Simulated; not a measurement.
Input and command of a calculation (plane waves; scalar-relativistic PAW potentials unless the input names others):

```yaml
crystal:
  lattice:
    - [2.4988149563, 0.0, 0.0]
    - [-1.2494074781, 2.1640372315, 0.0]
    - [0.0, 0.0, 24.7834504373]
  atoms:
    - { symbol: C, position: [0.6666666667, 0.3333333333, 0.3429708071] }
    - { symbol: C, position: [0.3333333333, 0.6666666667, 0.3640580552] }
    - { symbol: C, position: [0.3333333333, 0.6666666667, 0.4269146406] }
    - { symbol: C, position: [0.6666666667, 0.3333333333, 0.4402686777] }
    - { symbol: C, position: [0.6666666667, 0.3333333333, 0.5662902483] }
    - { symbol: C, position: [0.3333333333, 0.6666666667, 0.5664681913] }
    - { symbol: C, position: [0.3333333333, 0.6666666667, 0.6277994415], spin: 1.0 }
    - { symbol: H, position: [0.3333333333, 0.6666666667, 0.6721838989] }
basis:
  ecutwfc: 420
kpoints:
  mp_grid: { grid: [12, 12, 1] }
hamiltonian:
  xc: pbesol
scf:
  occupations: { method: gaussian, width: 0.05 }
  eigensolver: { kind: davidson }
output:
  forces: true
  eigenvalues: true
magnetization:
  spin_polarized: true
relax:
  adjacent_minimum: "off"
  f_tol: 0.03
  max_steps: 70
  constraints: [{ sites: [0, 1, 2] }]
efield:
  axis: 3
  dipole_correction: true
  ramp_width: 0.04
```

```bash
dft run input.yaml --threads 2 --pin off --max-ram 5120MiB --backend cpu --events-out ev --progress --plain --runs-dir out
```

Abridged log:
```
Basis set: ecut = 420 eV, 2597 PW (Γ), exchange–correlation on 36×36×360 points (8 copies of the dense FFT grid, shifted against one another)
Bands: 23, of which v1, the nominal top of the filled ones, is band 15 counted from 1 (14 counted from 0)
Symmetry: 6 space group operations
k-points: 19 of 144 (time reversal used)
SCF iter   1: F=—  HF=-1735.449063 eV  |F-HF|=—  |Δ(HF+E_count)|=         —  Δρ=4.35e-2 (↑4.35e-2 ↓4.22e-2) dr2=4.29e1  dr2_m=1.64e-1  M=0.248 μB ∫|m|=0.337 μB  β_m=0.30  ethr=1.00e-1  p=0.000 e·Å  D=6.09e-7 V/Å  ΔV_dip= 0.00 eV  dr2_dipole=1.72e1  V_vac-E_F(+/−)=7.58/7.58 eV  ⟨swp⟩=4.5  Hψ=3029  notcnv=0
efield: sawtooth ramp at fractional position 0.9876 (placed from the atoms, in the widest stretch of the axis that holds none; the zero of the levels goes with the place), width 0.0400; the density the first Hamiltonian is built on has a dipole p = 0.000 e·Å; the dipole correction subtracts the counter field D = 6.09e-7 V/Å, which shifts the + side's vacuum level by  0.00 eV against the − side's; the planar-averaged density in the ramp window peaks in size at 1.7e-6 e/Å³
spin=Collinear: LDOS preconditioning applied to the charge; magnetization (m = ρ↑ − ρ↓) channel mixes plain (no charge-response kernel on spin).
SCF iter   2: F=—  HF=-1733.667110 eV  |F-HF|=—  |Δ(HF+E_count)|=    1.78e0  Δρ=2.77e-2 (↑2.77e-2 ↓2.75e-2) dr2=1.21e1  dr2_m=7.76e-2  M=0.361 μB ∫|m|=0.371 μB  β_m=0.30  ethr=1.00e-1  p=0.094 e·Å  D=1.27e-1 V/Å  ΔV_dip=-3.14 eV  dr2_dipole=3.97e0  V_vac-E_F(+/−)=4.31/7.45 eV  ⟨swp⟩=3.6  Hψ=1825  notcnv=0  defer=4  κ⁻¹=1.0e0(r=1)
SCF iter   3: F=—  HF=-1732.831655 eV  |F-HF|=—  |Δ(HF+E_count)|=   8.35e-1  Δρ=1.20e-2 (↑1.20e-2 ↓1.19e-2) dr2=1.31e0  dr2_m=6.41e-2  M=0.313 μB ∫|m|=0.345 μB  β_m=0.30  ethr=4.17e-2  p=0.177 e·Å  D=2.39e-1 V/Å  ΔV_dip=-5.92 eV  dr2_dipole=4.80e-1  V_vac-E_F(+/−)=1.29/7.21 eV  ⟨swp⟩=6.3  Hψ=2148  notcnv=0  defer=26  κ⁻¹=4.8e-3(r=2)
SCF iter   4: F=—  HF=-1732.791110 eV  |F-HF|=—  |Δ(HF+E_count)|=   4.05e-2  Δρ=1.04e-2 (↑1.04e-2 ↓1.03e-2) dr2=7.54e-1  dr2_m=4.25e-2  M=0.271 μB ∫|m|=0.317 μB  β_m=0.30  ethr=4.52e-3  p=0.153 e·Å  D=2.07e-1 V/Å  ΔV_dip=-5.13 eV  dr2_dipole=9.15e-2  V_vac-E_F(+/−)=2.02/7.14 eV  ⟨swp⟩=4.7  Hψ=1949  notcnv=0  defer=37  κ⁻¹=1.3e-3(r=3)
SCF iter   5: F=—  HF=-1732.671933 eV  |F-HF|=—  |Δ(HF+E_count)|=   1.19e-1  Δρ=5.79e-3 (↑5.75e-3 ↓5.79e-3) dr2=1.41e-1  dr2_m=3.00e-2  M=0.187 μB ∫|m|=0.248 μB  β_m=0.30  ethr=2.60e-3  p=0.091 e·Å  D=1.23e-1 V/Å  ΔV_dip=-3.05 eV  dr2_dipole=3.45e-2  V_vac-E_F(+/−)=3.44/6.48 eV  ⟨swp⟩=5.6  Hψ=2327  notcnv=0  defer=39  κ⁻¹=5.7e-5(r=4)
SCF iter   6: F=—  HF=-1732.686197 eV  |F-HF|=—  |Δ(HF+E_count)|=   1.43e-2  Δρ=4.68e-3 (↑4.32e-3 ↓4.68e-3) dr2=5.27e-2  dr2_m=2.03e-2  M=0.176 μB ∫|m|=0.239 μB  β_m=0.30  ethr=4.87e-4  p=0.105 e·Å  D=1.42e-1 V/Å  ΔV_dip=-3.52 eV  dr2_dipole=2.86e-2  V_vac-E_F(+/−)=2.95/6.47 eV  ⟨swp⟩=4.4  Hψ=1992  notcnv=0  defer=63  κ⁻¹=4.0e-5(r=5)
SCF iter   7: F=—  HF=-1732.693936 eV  |F-HF|=—  |Δ(HF+E_count)|=   7.74e-3  Δρ=3.51e-3 (↑3.51e-3 ↓3.49e-3) dr2=2.19e-2  dr2_m=1.35e-2  M=0.160 μB ∫|m|=0.236 μB  β_m=0.30  ethr=1.82e-4  p=0.091 e·Å  D=1.22e-1 V/Å  ΔV_dip=-3.03 eV  dr2_dipole=3.46e-3  V_vac-E_F(+/−)=3.30/6.33 eV  ⟨swp⟩=5.0  Hψ=2076  notcnv=0  defer=60  κ⁻¹=3.1e-5(r=6)
SCF iter   8: F=—  HF=-1732.699926 eV  |F-HF|=—  |Δ(HF+E_count)|=   5.99e-3  Δρ=2.88e-3 (↑2.85e-3 ↓2.88e-3) dr2=4.08e-3  dr2_m=9.74e-3  M=0.156 μB ∫|m|=0.240 μB  β_m=0.71  ethr=7.54e-5  p=0.084 e·Å  D=1.13e-1 V/Å  ΔV_dip=-2.80 eV  dr2_dipole=5.46e-4  V_vac-E_F(+/−)=3.33/6.13 eV  ⟨swp⟩=4.7  Hψ=1979  notcnv=0  defer=38
Mixer restart at iter 8: flushing history
spin-set hold released at iteration 8 (site moments contracting): the magnetisation degrees of freedom join the quasi-Newton model from the next iteration; the mixer history was flushed
   ...
SCF iter   4: F=-1736.889162 eV  HF=-1736.889163 eV  |F-HF|=5.21e-7  |Δ(HF+E_count)|=   3.49e-5  Δρ=2.24e-5 (↑1.96e-5 ↓2.24e-5) dr2=2.09e-6  dr2_m=9.42e-8  M=0.888 μB ∫|m|=1.073 μB  β_m=0.62  ethr=7.85e-8  p=0.101 e·Å  D=1.36e-1 V/Å  ΔV_dip=-3.38 eV  dr2_dipole=1.03e-8  V_vac-E_F(+/−)=1.61/4.99 eV  ⟨swp⟩=3.1  Hψ=1753  notcnv=0
SCF iter   5: F=-1736.889163 eV  HF=-1736.889163 eV  |F-HF|=3.60e-7  |Δ(HF+E_count)|=   9.57e-8  Δρ=8.36e-6 (↑6.69e-6 ↓8.36e-6) dr2=2.42e-7  dr2_m=1.61e-8  M=0.888 μB ∫|m|=1.073 μB  ethr=7.20e-9  p=0.101 e·Å  D=1.36e-1 V/Å  ΔV_dip=-3.38 eV  dr2_dipole=5.31e-10  V_vac-E_F(+/−)=1.61/4.99 eV  ⟨swp⟩=3.2  Hψ=1698  notcnv=0
SCF 10 converged in 5 iterations: F = -1736.889163 eV  dr2 = 2.42e-7
  Residual-converged pass: ⟨swp⟩=3.0  Hψ=1519  notcnv=0  max |occ|·‖R‖ = 4.5e-5 eV (tolerance 4.5e-5 eV) dr2=2.51e-7  dr2_m=1.71e-8  dr2_onsite=3.85e-9  max |Δocc| = 2.8e-9
relax step  10: F+E_penalty+E_count = -1736.88916337 eV  Δ(F+E_penalty+E_count) = -1.995e-3 eV  max|allowed force component| = 3.406e-2 eV/Å  Δτ_max = 0.0093 Å  (5 SCF iters, dr2 threshold 4.64e-6 eV, accepted)
SCF iter   1: F=—  HF=-1736.889191 eV  |F-HF|=—  |Δ(HF+E_count)|=         —  Δρ=1.02e-4 (↑1.02e-4 ↓1.02e-4) dr2=4.92e-5  dr2_m=1.58e-6  M=0.888 μB ∫|m|=1.073 μB  β_m=1.20  ethr=7.19e-7  p=0.101 e·Å  D=1.36e-1 V/Å  ΔV_dip=-3.38 eV  dr2_dipole=1.40e-7  V_vac-E_F(+/−)=1.62/4.99 eV  ⟨swp⟩=3.0  Hψ=1680  notcnv=0
efield: sawtooth ramp at fractional position 0.9876 (handed on by an earlier solve), width 0.0400; the density the first Hamiltonian is built on has a dipole p = 0.101 e·Å; the dipole correction subtracts the counter field D = 1.36e-1 V/Å, which shifts the + side's vacuum level by -3.38 eV against the − side's; the planar-averaged density in the ramp window peaks in size at 2.6e-6 e/Å³
spin=Collinear: LDOS preconditioning applied to the charge; magnetization (m = ρ↑ − ρ↓) channel mixes plain (no charge-response kernel on spin).
SCF iter   2: F=—  HF=-1736.889183 eV  |F-HF|=—  |Δ(HF+E_count)|=   7.48e-6  Δρ=5.97e-5 (↑5.97e-5 ↓5.72e-5) dr2=1.68e-5  dr2_m=1.25e-8  M=0.888 μB ∫|m|=1.073 μB  β_m=0.43  ethr=1.70e-7  p=0.101 e·Å  D=1.36e-1 V/Å  ΔV_dip=-3.38 eV  dr2_dipole=6.67e-8  V_vac-E_F(+/−)=1.61/4.99 eV  ⟨swp⟩=2.3  Hψ=1441  notcnv=0
density mixer auto → msr1: a metal under ldos (density of states about μ 0.53 of a free-electron gas's, 16 screened modes)
SCF iter   3: F=—  HF=-1736.889179 eV  |F-HF|=—  |Δ(HF+E_count)|=   4.79e-6  Δρ=2.87e-5 (↑2.69e-5 ↓2.87e-5) dr2=6.66e-7  dr2_m=7.19e-7  M=0.888 μB ∫|m|=1.073 μB  β_m=0.71  ethr=2.19e-9  p=0.101 e·Å  D=1.36e-1 V/Å  ΔV_dip=-3.38 eV  dr2_dipole=1.08e-8  V_vac-E_F(+/−)=1.61/4.99 eV  ⟨swp⟩=2.6  Hψ=3044  notcnv=0
SCF iter   4: F=—  HF=-1736.889181 eV  |F-HF|=—  |Δ(HF+E_count)|=   2.06e-6  Δρ=6.96e-6 (↑6.69e-6 ↓6.96e-6) dr2=2.81e-7  dr2_m=9.35e-10  M=0.888 μB ∫|m|=1.073 μB  β_m=0.58  ethr=2.19e-9  p=0.101 e·Å  D=1.36e-1 V/Å  ΔV_dip=-3.38 eV  dr2_dipole=3.48e-9  V_vac-E_F(+/−)=1.61/4.99 eV  ⟨swp⟩=3.3  Hψ=1936  notcnv=0
SCF iter   5: F=-1736.889181 eV  HF=-1736.889181 eV  |F-HF|=6.97e-8  |Δ(HF+E_count)|=   3.60e-8  Δρ=2.60e-6 (↑2.49e-6 ↓2.60e-6) dr2=2.85e-8  dr2_m=7.44e-10  M=0.888 μB ∫|m|=1.073 μB  β_m=0.79  ethr=9.69e-10  p=0.101 e·Å  D=1.36e-1 V/Å  ΔV_dip=-3.38 eV  dr2_dipole=6.65e-10  V_vac-E_F(+/−)=1.61/4.99 eV  ⟨swp⟩=2.9  Hψ=1516  notcnv=0
SCF iter   6: F=-1736.889181 eV  HF=-1736.889181 eV  |F-HF|=1.13e-8  |Δ(HF+E_count)|=   8.68e-8  Δρ=1.49e-6 (↑1.48e-6 ↓1.49e-6) dr2=1.64e-8  dr2_m=7.96e-11  M=0.888 μB ∫|m|=1.073 μB  ethr=9.83e-11  p=0.101 e·Å  D=1.36e-1 V/Å  ΔV_dip=-3.38 eV  dr2_dipole=5.27e-11  V_vac-E_F(+/−)=1.61/4.99 eV  ⟨swp⟩=3.5  Hψ=2018  notcnv=0
SCF 11 converged in 6 iterations: F = -1736.889181 eV  dr2 = 1.64e-8
  Residual-converged pass: ⟨swp⟩=2.0  Hψ=1235  notcnv=0  max |occ|·‖R‖ = 6.6e-6 eV (tolerance 6.7e-6 eV) dr2=1.67e-8  dr2_m=7.79e-11  dr2_onsite=1.81e-10  max |Δocc| = 4.9e-11
relax step  11: F+E_penalty+E_count = -1736.88918076 eV  Δ(F+E_penalty+E_count) = -1.739e-5 eV  max|allowed force component| = 1.308e-2 eV/Å  Δτ_max = 0.0014 Å  (6 SCF iters, accepted)
SCF converged after 6 iterations
Magnetization: 0.8881 μB (14.9440 up, 14.0560 down)
Absolute magnetization: 1.0733 μB (∫|ρ↑−ρ↓|, with the PAW one-centre terms)
Spin contamination: 0.0920 ħ² per cell (⟨S²⟩ above its minimum at these occupations)
Per-site moments (μB) at R_I (Å): [(0.36905369, 0.63295365), (-0.00232873, 0.63295365), (0.05979740, 0.63249919), (0.00400338, 0.63249919), (0.00433570, 0.63698858), (-0.00012163, 0.59937792), (-0.01611996, 0.44237684), (-0.00150285, 0.44237684)]
Free energy (F): -1736.889181 eV
Harris-Foulkes:  -1736.889181 eV  (|F-HF|=1.13e-8)
Internal energy: -1736.888275 eV  (E = F + TS)
E sigma→0 (E₀):  -1736.888728 eV
Entropy (-TS):   -0.000905 eV (-0.113 meV/atom)
Fermi energy:    2.091701 eV
Dipole field:    D = 0.136328 V/Å  (p = 0.100968 e·Å, saw-weighted, corrected)
Work function:   Φ+ = 1.6101 eV   Φ− = 4.9888 eV
Levels:          The Fermi level and band energies are counted from a zero that moves with the ramp; work functions are not
--- Forces (eV/Å), atoms counted from 1 ---
  atom   1  C      0.00000000     0.00000000     3.23360129
  atom   2  C      0.00000000     0.00000000    -3.74662193
  atom   3  C      0.00000000     0.00000000     0.51880548
  atom   4  C      0.00000000     0.00000000    -0.00428482
  atom   5  C      0.00000000     0.00000000    -0.00671730
  atom   6  C      0.00000000     0.00000000    -0.00550043
  atom   7  C      0.00000000     0.00000000     0.01307685
  atom   8  H      0.00000000     0.00000000    -0.00230857
--- Relaxed structure (11 steps of the walk, 11 accepted, 0 SCFs on fresh bases) ---
  F+E_penalty+E_count = -1736.88918076 eV   max|allowed force component| = 1.308e-2 eV/Å
  atoms:
    - { symbol: C, position: [0.66666666, 0.33333333, 0.34297080] }
    - { symbol: C, position: [0.33333333, 0.66666666, 0.36405805] }
    - { symbol: C, position: [0.33333333, 0.66666666, 0.42691464] }
    - { symbol: C, position: [0.66666666, 0.33333333, 0.44787101] }
    - { symbol: C, position: [0.66666666, 0.33333333, 0.51055839] }
    - { symbol: C, position: [0.33333333, 0.66666666, 0.53277777] }
    - { symbol: C, position: [0.33333333, 0.66666666, 0.59140711] }
    - { symbol: H, position: [0.33333333, 0.66666666, 0.63467908] }
```

Apart from outputs and empty bands, the input differs from a reference run on usual settings in scf.eigensolver.kind: not typed → "davidson". The reference, at the same start, ended its own course with largest force 3.747 eV/Å (on an atom or along a direction that it held fixed), no gap on the mesh. This run converged in 110 SCF iterations over all its steps (reference: 111) with an energy at zero smearing within 0.01 meV/atom of the reference's, largest force 3.747 eV/Å, no gap on the mesh.

Time: 51 s on 2 threads of Intel(R) Xeon(R) 6975P-C (Granite Rapids) (shared host), peak memory 0.42 GiB.